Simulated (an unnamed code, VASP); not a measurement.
**Two plane-wave programs on Y4N**

INCAR

```
SYSTEM = Y4N
  ALGO = Fast
  DIPOL = 0.5 0.5 0.309
  EDIFF = 1E-6
  ENCUT = 520
  GGA = PE
  IDIPOL = 3
  ISIF = 2
  ISMEAR = 0
  LASPH = .True.
  LCHARG = .False.
  LDIPOL = .True.
  LREAL = .False.
  LWAVE = .False.
  NBANDS = 60
  NELM = 80
  PREC = Accurate
  SIGMA = 0.1
```

File KPOINTS:

```
k-points
0
Gamma
  4 5 1
  0 0 0
```

Contents of POSCAR:

```
Y4N
1.0
    7.3129608291      0.0000000000      0.0000000000
    0.0000000000      5.6740148963      0.0000000000
    0.0000000000      0.0000000000     21.9980757826
Y N
8 2
Direct
    0.0000000000      0.7500000000      0.1818340858
    0.5000000000      0.7500000000      0.1818340858
    0.2500000000      0.2500000000      0.2298171451
    0.7500000000      0.2500000000      0.2298171451
    0.2500000000      0.7500000000      0.3130925676
    0.7500000000      0.7500000000      0.3130925676
    0.0000000000      0.2500000000      0.3635806996
    0.5000000000      0.2500000000      0.3635806996
    0.3953228360      0.2500000000      0.4581344242
    0.6046771640      0.2500000000      0.4581344242
```

Input for the unnamed code:

```yaml
crystal:
  lattice:
    - [7.3129608291, 0.0, 0.0]
    - [0.0, 5.6740148963, 0.0]
    - [0.0, 0.0, 21.9980757826]
  atoms:
    - { symbol: "Y", position: [0.0, 0.75, 0.1818340858] }
    - { symbol: "Y", position: [0.5, 0.75, 0.1818340858] }
    - { symbol: "Y", position: [0.25, 0.25, 0.2298171451] }
    - { symbol: "Y", position: [0.75, 0.25, 0.2298171451] }
    - { symbol: "Y", position: [0.25, 0.75, 0.3130925676] }
    - { symbol: "Y", position: [0.75, 0.75, 0.3130925676] }
    - { symbol: "Y", position: [0.0, 0.25, 0.3635806996] }
    - { symbol: "Y", position: [0.5, 0.25, 0.3635806996] }
    - { symbol: "N", position: [0.395322836, 0.25, 0.4581344242] }
    - { symbol: "N", position: [0.604677164, 0.25, 0.4581344242] }
basis:
  ecutwfc: 420
kpoints:
  mp_grid: { grid: [4, 5, 1] }
hamiltonian:
  xc: pbe
scf:
  occupations: { method: gaussian, width: 0.1 }
output:
  forces: true
  eigenvalues: true
efield:
  axis: 3
  dipole_correction: true
  ramp_width: 0.04
```

Alike in both runs: task single point; functional PBE; k mesh 4 × 5 × 1; occupations gaussian, width 0.1 eV; no spin polarisation.

```csv
,VASP,unnamed code
version,VASP 6.6.1,unnamed code
potentials or method,"VASP PAW PBE potentials, release 64 (Y_sv, N)","scalar-relativistic, plane waves, PAW"
plane-wave cutoff (eV),520,420
valence electrons in the cell,98,98
```

```csv
,VASP,unnamed code,unnamed code less VASP
gap on the k mesh at the Fermi level (eV),none,none,-
rms of the force components (eV/Å),1.870,1.888,+0.0179
"work function, face that differs most (eV)",3.07,3.15,+0.073
```

Atom by atom the forces differ by 0.019 eV/Å (rms over components). A gap of «none» marks a metal or a gap that the smearing closes.

How long it took:

- unnamed code: 11 s of wall time on 4 threads of an Intel Xeon 6975P-C (Granite Rapids), started by `dft run input.yaml --threads 4 --pin off --max-ram 12288MiB --backend cpu --events-out ev --progress --plain --runs-dir out`.

Each run was timed once on a host shared with other jobs, which can slow it. A time includes anything else that the run computed. The unnamed code was a development build.
